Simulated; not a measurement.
# MgZnO₂: comparing deformations

All numbers below come from DFT PBE, scalar-relativistic, plane waves, PAW. Cutoff 420 eV, Γ-centred 9×9×6 k-points, Gaussian smearing of 0.05 eV. No spin polarisation. Energies are free energies at this smearing, counted from the undisturbed cell; pressure is positive in compression.

Zero of the scan (as given, not relaxed at this level; it stands at -0.7 GPa, and it needn't be the usual structure):

```xyz
4
Lattice="3.3057 0.0000 0.0000 -1.6529 2.8628 0.0000 0.0000 0.0000 5.2091" Properties=species:S:1:pos:R:3 pbc="T T T"
Mg    0.0000    1.9085    2.5876
Zn    1.6529    0.9543    0.0166
O     0.0000    1.9085    4.5982
O     1.6529    0.9543    2.0281
```

The cell is strained by ε times a Voigt pattern (xx, yy, zz, yz, xz, xy; engineering shear) with fractional coordinates fixed. τ = (1/V0) dE/dε comes from the stress tensor. Of each scan, only the three points used here are listed.

| pattern | ε | τ (GPa) |
| --- | --- | --- |
| (1, 1, 0, 0, 0, 0) | -0.0250 | -16.29 |
| (1, 1, 0, 0, 0, 0) | 0.0000 | 1.35 |
| (1, 1, 0, 0, 0, 0) | 0.0250 | 15.22 |
| (0, 0, 1, 0, 0, 0) | -0.0250 | -5.96 |
| (0, 0, 1, 0, 0, 0) | 0.0000 | 0.69 |
| (0, 0, 1, 0, 0, 0) | 0.0250 | 5.97 |
| (0, 1, 0, 0, 0, 0) | -0.0300 | -7.40 |
| (0, 1, 0, 0, 0, 0) | 0.0000 | 0.67 |
| (0, 1, 0, 0, 0, 0) | 0.0150 | 4.05 |

**Question.** Which constants do the scans give, and which deformation costs least for the same size of strain tensor?

**Answer.** The slope dτ/dε at zero (parabola through three points) is pᵀCp: (1, 1, 0, 0, 0, 0) gives C11 + C22 + 2 C12 = 630 GPa; (0, 0, 1, 0, 0, 0) gives C33 = 239 GPa; (0, 1, 0, 0, 0, 0) gives C22 = 240 GPa. The size of the strain tensor, ε:ε, is ε² times 2.0, 1.0, 1.0. Per unit of it the stiffnesses are 315, 239, 240 GPa, so (0, 0, 1, 0, 0, 0) is the softest of these, level with (0, 1, 0, 0, 0, 0): at ε:ε = (1 %)² the quadratic term costs 0.92 meV/atom against 1.21 for the stiffest. These are clamped-ion values.

Forces appear on the atoms along this scan, and letting them relax would lower the energy and soften the response.

Timing: 25 of the runs behind this (PBE single point; inputs of 4 atoms) took 3.5 to 10 s of wall time each (median 4.4 s), on one thread (processor not recorded). The program was a development build.
